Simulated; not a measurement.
**YCuW2O8, one structure, two calculations**

Cell: a measured structure from the Crystallography Open Database (COD), its atoms then relaxed with PBE in this cell.

```cif
data_YCuW2O8
_symmetry_space_group_name_H-M 'P2/c'
_symmetry_Int_Tables_number 13
_cell_length_a 5.0224
_cell_length_b 5.8214
_cell_length_c 10.8990
_cell_angle_alpha 90.000
_cell_angle_beta 113.129
_cell_angle_gamma 90.000
loop_
_atom_site_label
_atom_site_type_symbol
_atom_site_symmetry_multiplicity
_atom_site_Wyckoff_symbol
_atom_site_fract_x
_atom_site_fract_y
_atom_site_fract_z
Y Y 2 e 0.0000 0.6950 0.2500
Cu Cu 2 f 0.5000 0.2863 0.2500
W W 4 g 0.7650 0.1781 0.0162
O9 O 4 g 0.7898 0.3742 0.8933
O13 O 4 g 0.3531 0.8846 0.4074
O17 O 4 g 0.8526 0.9183 0.8849
O21 O 4 g 0.2725 0.3684 0.3604
```

One atom of each set is listed.

First run. Computed with an electronic-structure code: DFT, PBE, plane waves and PAW, scalar-relativistic, 420 eV cutoff, Γ-centred 5×4×2 k-points, Fermi–Dirac smearing 0.02 eV.

| site | V_zz (10²¹ V/m²) | η |
| --- | --- | --- |
| Y | 7.39 | 0.79 |
| Cu | 1.56 | 0.92 |
| W | 20.2 | 1.00 |
| O9 | -1.93 | 0.03 |
| O13 | 2.95 | 0.82 |
| O17 | 3.19 | 0.91 |
| O21 | 2.70 | 0.86 |

Second run. The same atoms and settings, except that the gradients are read without the response of the frozen cores to their surroundings (frozen_core: stored), which the first run includes.

Task: What does the second run give?

Result: 

```csv
site,V_zz,η,change of V_zz
Y,7.27,0.78,-0.12
Cu,1.51,0.95,-0.05
W,19.39,0.98,-0.77
O9,-1.98,0.06,-0.05
O13,3.03,0.83,+0.08
O17,3.28,0.91,+0.09
O21,2.76,0.88,+0.06
```

The largest change of V_zz is on W, from 20.2 to 19.39. In per cent, |V_zz| changes by -2 on Y, -4 on Cu, -4 on W, +2 to +3 on O (all sites that start above 0.5).

Without spin–orbit coupling the gradients at and beside W can be off by some per cent, at some sites by more.

Time and hardware: of two timed runs behind this (inputs of 24 atoms), the shorter needed 61 s of wall time and the longer 5 min, on one thread of Arm Neoverse V2. Launch command: `dft run input.yaml --threads 1 --pin off --max-ram 3072MiB --backend cpu --events-out ev --progress --plain --runs-dir out`. The hosts were shared, so the times are rough. The program was a development build.
